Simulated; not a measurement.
# AlCuCl4: a single-point run

Wanted: field gradients for AlCuCl4.

Computed with an electronic-structure code (DFT, PBE, plane-wave PAW, default files, scalar-relativistic, unless a step's input says otherwise).

### 1 The structure to begin with

Symmetry: P-42c, No. 112, tetragonal system. Conventional cell: a = 5.435 Å, b = 5.435 Å, c = 9.977 Å, α = 90.00°, β = 90.00°, γ = 90.00°. Al (site symmetry 222) has 4 Cl at 2.15 Å as nearest neighbours. Around Cu (site symmetry -4) lie 4 Cl at 2.32 Å. Cl (site symmetry 1) is surrounded by 1 Al at 2.15 Å and 1 Cu at 2.32 Å.

Structure file:

```cif
data_structure
_symmetry_space_group_name_H-M 'P-42c'
_symmetry_Int_Tables_number 112
_cell_length_a 5.4351
_cell_length_b 5.4351
_cell_length_c 9.9769
_cell_angle_alpha 90.000
_cell_angle_beta 90.000
_cell_angle_gamma 90.000
_cell_volume 294.72
loop_
_atom_site_label
_atom_site_type_symbol
_atom_site_symmetry_multiplicity
_atom_site_Wyckoff_symbol
_atom_site_fract_x
_atom_site_fract_y
_atom_site_fract_z
_atom_site_occupancy
Al1 Al 2 d 0.00000 0.50000 0.25000 1
Cu1 Cu 2 e 0.00000 0.00000 0.00000 1
Cl1 Cl 8 n 0.27170 0.23288 0.87249 1
```

### 2 Running it

Contents of input.yaml:

```yaml
crystal:
  lattice:
    - [5.43511276, 0.0, 0.0]
    - [0.0, 5.43511276, 0.0]
    - [0.0, 0.0, 9.97693899]
  atoms:
    - { symbol: Al, position: [0.0, 0.5, 0.25] }
    - { symbol: Al, position: [0.5, 0.0, 0.75] }
    - { symbol: Cu, position: [0.0, 0.0, 0.0] }
    - { symbol: Cu, position: [0.0, 0.0, 0.5] }
    - { symbol: Cl, position: [0.27170175, 0.23288343, 0.87248764] }
    - { symbol: Cl, position: [0.72829825, 0.76711657, 0.87248764] }
    - { symbol: Cl, position: [0.23288343, 0.27170175, 0.37248764] }
    - { symbol: Cl, position: [0.27170175, 0.76711657, 0.62751236] }
    - { symbol: Cl, position: [0.72829825, 0.23288343, 0.62751236] }
    - { symbol: Cl, position: [0.23288343, 0.72829825, 0.12751236] }
    - { symbol: Cl, position: [0.76711657, 0.27170175, 0.12751236] }
    - { symbol: Cl, position: [0.76711657, 0.72829825, 0.37248764] }
kpoints:
  mp_grid: { grid: [5, 5, 3] }
scf:
  occupations: { method: fermi_dirac, width: 0.02 }
  max_iter: 100
hamiltonian:
  xc: pbe
  pseudopotentials: { kind: paw }
output:
  forces: true
  stress: true
  populations: true
  efg:
    quadrupole_moments_barn: { Al: 0.1466, Cu: -0.22, Cl: -0.08112 }
    contact_densities: true
basis:
  ecutwfc: "120 eV"
```

Command:

```console
> dft run input.yaml --threads 1 --pin off --max-ram 2560MiB --backend cpu --events-out ev --progress --plain --runs-dir out
```

What happens when this is run?

The program finished normally, with warnings (cutoff below recommended). Its log warns: «basis.ecutwfc = 120 eV is below the records' recommended 420 eV ...»

The suspect setting: basis.ecutwfc is 120 eV. The cutoff lies far under what these potentials need. The potentials' recommended cutoff is 420 eV.

To check: delete basis.ecutwfc (the default then holds).

Of two timed runs behind this (inputs of 12 atoms), the shorter took 10 s of wall time and the longer 34 s, on one thread of Arm Neoverse V1. The hosts were shared, and the program was a development build.
